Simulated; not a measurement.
Here is a calculation.

Contents of input.yaml:

```yaml
crystal:
  lattice:
    - [2.8837, 0.0, 0.0]
    - [0.0, 4.1062, 0.0]
    - [-0.6445746915, 0.0, 4.6226773873]
  atoms:
    - { symbol: Ni, position: [0.0387, 0.75, 0.1748], spin: 1.0 }
    - { symbol: Ni, position: [0.9613, 0.25, 0.8252], spin: 1.0 }
    - { symbol: Ti, position: [0.5887, 0.25, 0.2816], spin: 1.0 }
    - { symbol: Ti, position: [0.4113, 0.75, 0.7184], spin: 1.0 }
kpoints:
  mp_grid: { grid: [9, 7, 6] }
scf:
  occupations: { method: fermi_dirac, width: 0.05 }
hamiltonian:
  xc: pbesol
  pseudopotentials: { kind: all_electron, lapw: { basis_error: 0.002 } }
magnetization:
  spin_polarized: true
output:
  forces: true
  stress: true
  eigenvalues: true
```

Potentials or basis: all-electron LAPW, scalar-relativistic.

Command:

```console
$ dft run input.yaml --threads 4 --pin off --max-ram 12288MiB --backend cpu --events-out ev --progress --plain --runs-dir out
```

Q: Predict the pressure.

A: -5.9 GPa.

Q: What does it give for the absolute moment?

A: 0.00 μB per cell.

Q: Estimate the largest force.

A: 0.143 eV/Å.

Q: Predict the band gap on the k mesh.

A: None (metal or under the smearing width).

Stress tensor (GPa, compression positive):
```
-4.38  0.00 -0.76
 0.00 -7.23  0.00
-0.76  0.00 -5.97
```

Caveat: the starting moments weren't kept.

Cost: the PBEsol single point behind this (4 atoms in its input) took 50 s on 4 threads of Arm Neoverse V1, with a peak memory of 1.2 GiB. The host was shared, so the time is rough. The program was a development build.
